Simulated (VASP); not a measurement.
**Li2Se: band gap by level of theory**

Space group Fm-3m (No. 225). a = 6.005 Å, b = 6.005 Å, c = 6.005 Å, α = 90.00°, β = 90.00°, γ = 90.00°
| atom | site | symmetry | x | y | z |
| --- | --- | --- | --- | --- | --- |
| Se | 4a | m-3m | 0.0000 | 0.0000 | 0.0000 |
| Li | 8c | -43m | 0.2500 | 0.2500 | 0.7500 |

| rung | level | program and potentials | cutoff (eV) | k mesh | band gap (eV) | notes |
| --- | --- | --- | --- | --- | --- | --- |
| GGA | AM05 | VASP, PBE PAW files Li_sv, Se, 520 eV | 520 | 8 × 8 × 8 | 2.95 | potentials made for PBE; 4 valence electrons an atom on average |
| GGA | BLYP | VASP, PBE PAW files Li_sv, Se, 520 eV | 520 | 8 × 8 × 8 | 3.23 | potentials made for PBE; 4 valence electrons an atom on average |
| GGA | PBE | VASP, PBE PAW files Li_GW, Se_GW, 550 eV | 550 | 8 × 8 × 8 | 2.97 | 2.67 valence electrons an atom on average |
| GGA | RPBE | VASP, PBE PAW files Li_sv, Se, 520 eV | 520 | 8 × 8 × 8 | 3.12 | potentials made for PBE; 4 valence electrons an atom on average |
| meta-GGA | SCAN | VASP, PBE PAW files Li_sv, Se, 520 eV | 520 | 8 × 8 × 8 | 3.46 | potentials made for PBE; 4 valence electrons an atom on average |
| hybrid | HSE03 | VASP, PBE PAW files Li_sv, Se, 520 eV | 520 | 4 × 4 × 4 | 3.65 | coarse mesh; potentials made for PBE; 4 valence electrons an atom on average |
| hybrid | TPSSh | VASP, PBE PAW files Li_sv, Se, 520 eV | 520 | 4 × 4 × 4 | 3.64 | coarse mesh; potentials made for PBE; 4 valence electrons an atom on average |
| hybrid | r2SCAN-EpsX | VASP, PBE PAW files Li_sv, Se, 520 eV | 520 | 4 × 4 × 4 | 4.70 | coarse mesh; potentials made for PBE; 4 valence electrons an atom on average; exact-exchange share 1/ε∞ |

Task: band structure. All rows: no spin polarisation. Gaps are the least found on the k mesh or the band path, and a mesh can miss the band edges. The cell comes from a database and isn't always the measured one. Meshes differ between rows, which moves values too. All levels ran on this one cell, unrelaxed unless noted. Meshes are those of the run's cell of 3 atoms unless a note names another. Runs on faulty files, with rough fits or with known faults for this quantity aren't shown. No row holds spin-orbit coupling.

By rung: GGA 2.95 to 3.23; meta-GGA 3.46; hybrid on coarse meshes 3.64 to 4.70 (eV).

Time and hardware: 8 timed runs behind this (inputs of 3 atoms) needed 30 s to 21 min of wall time each (median 2.7 min), on one MPI rank of various AMD EPYC and Intel Xeon processors. Among them: AM05 band structure, 30 s; BLYP band structure, 45 s; PBE band structure, 85 s; SCAN band structure, 4 min; TPSSh band structure, 13 min; r2SCAN-EpsX band structure, 21 min. Launch command: `mpirun -np 1 vasp_std > vasp.out`. This isn't a like-for-like benchmark. The hosts were shared with other jobs.
